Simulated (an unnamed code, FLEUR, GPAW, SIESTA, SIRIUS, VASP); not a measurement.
## NbTe: 6 runs at one level of theory

```
Te Nb
1.0
     3.70297    0.00000    0.00000
    -1.85149    3.20687    0.00000
     0.00000    0.00000    3.69421
Te Nb
1 1
Direct
  0.66536 0.32952 0.99436
  0.00067 0.99729 0.50685
```

The cell comes from a database or a generator and needn't be the stable form of this composition.

Atoms were shifted at random by some hundredths of an Å from the given cell, which wasn't relaxed again for these runs.

Alike in all runs: task single point; functional PBEsol; k mesh 8 × 8 × 7; occupations fermi-dirac, width 0.05 eV; no spin polarisation; no spin-orbit coupling. Pressure is positive in compression and, in plane waves, holds the error of the finite cutoff.

```tsv
program and potentials	plane-wave cutoff (eV)	notes	pressure (GPa)	largest force (eV/Å)	energy over the undisturbed cell (meV/atom)
unnamed code, all-electron LAPW, scalar-relativistic	-	-	-5.10	0.429	-
SIRIUS, PseudoDojo 0.4.1 PBEsol standard (scalar relativistic)	1127	14.5 valence electrons an atom on average	-4.70	0.435	-
SIESTA, files PseudoDojo sr-pbesol-0.4.1-standard, DZP (energy shift 0.003 Ry; two zetas on semicore shells)	-	atomic basis; 14.5 valence electrons an atom on average	-2.29	0.476	5.54
FLEUR, all-electron, FLAPW	-	-	-	0.429	5.03
VASP, PBE PAW files Nb_sv, Te, 520 eV	520	potentials made for PBE; 9.5 valence electrons an atom on average	-5.19	0.428	-
GPAW, PAW data sets generated for this functional	600	9.5 valence electrons an atom on average	-5.97	0.418	4.88
```

Force on atom 1 (Te), eV/Å:

| program and potentials | x | y | z |
| --- | --- | --- | --- |
| unnamed code, all-electron LAPW, scalar-relativistic | 0.049 | 0.033 | 0.425 |
| SIRIUS, PseudoDojo 0.4.1 PBEsol standard (scalar relativistic) | 0.050 | 0.033 | 0.431 |
| SIESTA, files PseudoDojo sr-pbesol-0.4.1-standard, DZP (energy shift 0.003 Ry; two zetas on semicore shells) | 0.051 | 0.034 | 0.471 |
| FLEUR, all-electron, FLAPW | 0.051 | 0.030 | 0.425 |
| VASP, PBE PAW files Nb_sv, Te, 520 eV | 0.049 | 0.033 | 0.424 |
| GPAW, PAW data sets generated for this functional | 0.049 | 0.032 | 0.414 |

The pressure spans -5.97 (GPAW, PAW data sets generated for this functional) to -2.29 GPa (SIESTA, files PseudoDojo sr-pbesol-0.4.1-standard, DZP (energy shift 0.003 Ry; two zetas on semicore shells)), with all-electron results at -5.10. The pressure on the cell as given of SIESTA, files PseudoDojo sr-pbesol-0.4.1-standard, DZP (energy shift 0.003 Ry; two zetas on semicore shells) lies far from the others; the cause wasn't traced. Rows in atomic bases carry the error of their basis and grid, which can be large.

The functional is the same throughout but for its coding, so the spread measures potentials, basis and numerics; runs on potential files found faulty are left out.

The forces are restoring. The atoms sit close to the sites of a WC-type cell, with Te displaced relative to Nb mainly along c, and the force on Te points back against that displacement in every run. Its large z component therefore reflects the direction of the random shift, not a stiffer bond along c. Scaled by the displacement, the response is nearly isotropic, as the three-dimensional Nb d–Te p bonding of linked trigonal prisms allows. The energies fit the same harmonic picture: where both are given, a larger force goes with a larger energy rise.

The negative pressure in all five rows that report one means that the cell is too large for PBEsol and would contract on relaxation. This suggests lattice constants from a functional that binds less tightly, such as PBE. SIESTA agrees on the sign but gives a weaker tension and a somewhat stiffer response, possibly through its limited basis. A restoring force for this one displacement, which repeats identically in every cell, doesn't establish dynamical stability against modes at other wavevectors.

Cost of the runs:

- unnamed code: 123 s of wall time on 1 thread of an Arm Neoverse V1, started by `dft run input.yaml --threads 1 --pin off --max-ram 3072MiB --backend cpu --events-out ev --progress --plain --runs-dir out`.
- SIRIUS: 1 thread of an Intel Xeon Platinum 8375C (Ice Lake).
- SIESTA: 1 thread of an Arm Neoverse V2, started by `siesta NbTe.fdf > NbTe.out 2>&1`.
- FLEUR: 1 thread of an Arm Neoverse V1, started by `inpgen -f crystal.txt -profile fastHighL; fleur_MPI`.
- VASP: 1 core of an AMD EPYC 7R43 (Zen 3), started by `mpirun -np 1 vasp_std > vasp.out`.
- GPAW: 1 thread of an AMD EPYC 9R45 (Zen 5), started by `gpaw-setup -f PBEsol Nb Te; OMP_NUM_THREADS=1 python run.py`.

Each run was timed once on a host shared with other jobs, which can slow it. A time includes anything else that the run computed. The unnamed code was a development build.
